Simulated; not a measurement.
# SrOsO3: magnetovolume behaviour

These are results of DFT PBE, scalar-relativistic, plane waves, PAW, not measurements.

```
CELL_PARAMETERS angstrom
3.99236 0.00000 0.00000
0.00000 3.99236 0.00000
0.00000 0.00000 3.99236
ATOMIC_POSITIONS crystal
Sr 0.00000 0.00000 0.00000
Os 0.50000 0.50000 0.50000
O 0.50000 0.50000 0.00000
O 0.50000 0.00000 0.50000
O 0.00000 0.50000 0.50000
```

| Item | Value |
| --- | --- |
| plane-wave cutoff | 420 eV |
| Γ-centred k-mesh | 10×10×10 |
| occupation rule | Gaussian smearing, 0.1 eV |
| list of starting moments (μB, in atom order) | 0 2.5 0 0 0 |
| check for lower electronic states after the SCF | off |

The cell is scaled evenly at fixed fractional positions, V₀ being the volume of the cell shown; start: large parallel starting moments. The states are those that the runs reached from these starts; a lower one can exist. Energies are extrapolated to zero smearing.

Site moments are spin moments in atom-centred spheres that scale with the neighbour distance.

```tsv
V/V₀	E above lowest (meV/atom)	P (GPa)	cell moment (μB)	site moments (μB)
0.800	401.0	65.0	0.00	none over 0.05
0.860	164.0	36.2	0.00	none over 0.05
0.920	42.5	16.2	0.62	Os +0.27, O +0.06 (×3)
0.960	7.2	6.2	0.94	Os +0.42, O +0.09 (×3)
1.000	0.0	-1.7	1.15	Os +0.53, O +0.10 (×3)
1.040	15.5	-8.0	1.26	Os +0.59, O +0.11 (×3)
1.100	71.6	-15.1	1.37	Os +0.67, O +0.12 (×3)
1.180	188.9	-20.9	1.73	Os +0.89, O +0.15 (×3)
```

Symmetry holds off the tilts and polar distortions that many cubic perovskites undergo.

Cost: 8 runs of about 1.4 core-minutes in all, on Intel Xeon 6985P-C (Granite Rapids) (shared hosts).